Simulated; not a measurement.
# ScIn3 under changes of volume

One of the cells (22.179 Å³/atom); the others are scaled copies at fixed shape and fractional positions:

```
In Sc
1.0
     4.46000    0.00000    0.00000
     0.00000    4.46000    0.00000
     0.00000    0.00000    4.46000
In Sc
3 1
Direct
  0.50000 0.50000 0.00000
  0.50000 0.00000 0.50000
  0.00000 0.50000 0.50000
  0.00000 0.00000 0.00000
```

| Quantity | Value |
| --- | --- |
| Program | unnamed code |
| Functional | PBE |
| Potentials or basis | built-in PAW |
| Cutoff | 420 eV (not typed: the program's choice for these potentials) |
| k mesh | 6 × 6 × 6 |
| Occupations | fermi-dirac, width 0.05 eV |
| Spin | no spin polarisation |

```csv
volume (Å³/atom),energy over the lowest point (meV/atom),pressure (GPa)
20.848,60.12,8.6
21.292,?,?
21.736,22.84,4.9
22.179,11.34,3.4
22.623,3.99,2.0
23.066,0.35,0.7
23.510,0.00,-0.4
```

Problem. What does the run at 21.292 Å³/atom give?

Solution. Energy over the lowest point 38.94 meV/atom; pressure 6.7 GPa.

Worked out: A Birch-Murnaghan fit of order 3 (a polynomial in V^(-2/3)) to the other rows has its minimum at 23.33 Å³/atom with B0 = V·E''(V) = 59 GPa and B' = 4.6. It gives 38.91 meV/atom at 21.292 Å³/atom, against the run's 38.94, and -dE/dV = 6.7 GPa, against 6.7.

Energies are extrapolated to zero smearing.

Run times: 7 timed runs behind this (PBE single point; inputs of 4 atoms) took 1.2 to 1.7 s of wall time each (median 1.2 s), on 2 threads of Arm Neoverse V2. Launch command: `dft run input.yaml --threads 2 --pin off --max-ram 5120MiB --backend cpu --events-out ev --progress --plain --runs-dir out`. The hosts were shared with other jobs. The program was a development build.
